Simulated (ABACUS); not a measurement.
The system is BaF2 (Frankdicksonite).

```xyz
3
Lattice="0.0000 3.1000 3.1000 3.1000 0.0000 3.1000 3.1000 3.1000 0.0000" Properties=species:S:1:pos:R:3 pbc="T T T"
Ba    0.0000    0.0000    0.0000
F     4.6501    4.6501    4.6501
F     1.5500    1.5500    1.5500
```

| Property | Result |
| --- | --- |
| Program | ABACUS 3.10.1 |
| Task | relaxation of cell and atoms |
| Functional | LDA |
| Potentials or basis | PseudoDojo NC SR 0.4.1 LDA standard |
| Cutoff | 1143 eV |
| Density cutoff | 4572 eV |
| Basis | plane waves |
| k mesh | 6 × 6 × 6 |
| Occupations | fermi-dirac, width 0.05 eV |
| Spin | no spin polarisation |

At the start: pressure -4.1 GPa; volume 19.86 Å³/atom.

How do energy, volume and symmetry change on relaxing?

Over 3 steps the energy falls by 18.0 meV/atom and the volume is 18.55 Å³/atom (-6.6 %); space group Fm-3m (No. 225, to 0.05 Å).

The path:
| step | energy change (eV) | largest force (eV/Å) | pressure (GPa) | volume (Å³) |
| --- | --- | --- | --- | --- |
| 1 | 0.0000 | 0.0000 | -4.14 | 59.58 |
| 2 | -0.0528 | 0.0000 | 0.71 | 55.11 |
| 3 | -0.0539 | 0.0000 | 0.00 | 55.65 |

Final structure:
```
Ba F
1.0
     0.00000    3.03027    3.03027
     3.03027    0.00000    3.03027
     3.03027    3.03027    0.00000
Ba F
1 2
Direct
  0.00000 0.00000 0.00000
  0.75000 0.75000 0.75000
  0.25000 0.25000 0.25000
```

Caveat: this release of the barium file is off.

The LDA cell relaxation behind this (3 atoms in its input) took 24 s of wall time on 4 MPI ranks of AMD EPYC 7R13 (Zen 3). Command: `OMP_NUM_THREADS=1 mpirun -np 4 abacus > log`. The host was shared, so the time is rough.
